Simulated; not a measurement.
CdTe: an elastic constant from a strain scan

These are results of DFT PBEsol, scalar-relativistic, plane waves, PAW, not measurements. The runs took a 420 eV cutoff, a Γ-centred 8×8×8 mesh and Gaussian smearing (0.05 eV). No spin polarisation. Energies are free energies at this smearing, counted from the undisturbed cell; pressure is positive in compression.

The starting cell (relaxed at this level):

```
Cd Te
1.0
     0.00000    3.24467    3.24467
     3.24467    0.00000    3.24467
     3.24467    3.24467    0.00000
Cd Te
1 1
Cartesian
  0.0000 0.0000 0.0000
  4.8670 4.8670 4.8670
```

The cell is strained by ε times the Voigt pattern (0, 0, 0, 1, 0, 0) (xx, yy, zz, yz, xz, xy; engineering shear) with fractional coordinates fixed. The cell holds 2 atoms in V0 = 68.32 Å³. The stress column is τ = (1/V0) dE/dε, got from the stress tensor σ (compression positive) at each point as −det(1 + εP) σ : P(1 + εP)⁻¹, with P the pattern as a tensor.

```csv
ε,ΔE (meV/atom),τ (GPa)
-0.0350,4.897,-1.314
-0.0300,3.597,-1.125
-0.0250,2.498,-0.937
-0.0200,1.600,-0.749
-0.0150,0.902,-0.561
-0.0100,0.403,-0.374
-0.0050,0.104,-0.187
0.0000,0.000,0.000
0.0050,0.104,0.187
0.0100,0.403,0.374
0.0150,0.902,0.561
0.0200,1.600,0.749
0.0250,2.498,0.937
0.0300,3.597,1.125
0.0350,4.897,1.314
0.0400,?,?
```

**Question.** Which combination of elastic constants does this scan measure, and how large is it?

**Answer.** For small ε, τ = τ0 + Kε with K = pᵀCp, which for this pattern is C44 in the cubic axes. The parabola through τ at ε = -0.0050, 0 and 0.0050 has slope K = 37 GPa at zero. The energies per cell, E = NΔE, of the same two points give K = 2[E(ε₊)/ε₊ − E(ε₋)/ε₋]/[(ε₊ − ε₋)V0] = 39 GPa, in agreement. These are clamped-ion values.

**Question.** Predict the withheld row at ε = 0.0400 from the harmonic law, and compare.

**Answer.** ΔE = V0(τ0 ε + Kε²/2)/N = 6.380 meV/atom and τ = 1.50 GPa. The calculation gives 6.398 meV/atom and 1.50 GPa, a miss of 0.3 % of the harmonic energy, so the harmonic law still holds here.

Forces appear on the atoms along this scan, and letting them relax would lower the energy and soften the response.

Cost: 9 runs of about 0.53 core-minutes in all, on AMD EPYC 9R45 (Zen 5) (shared hosts).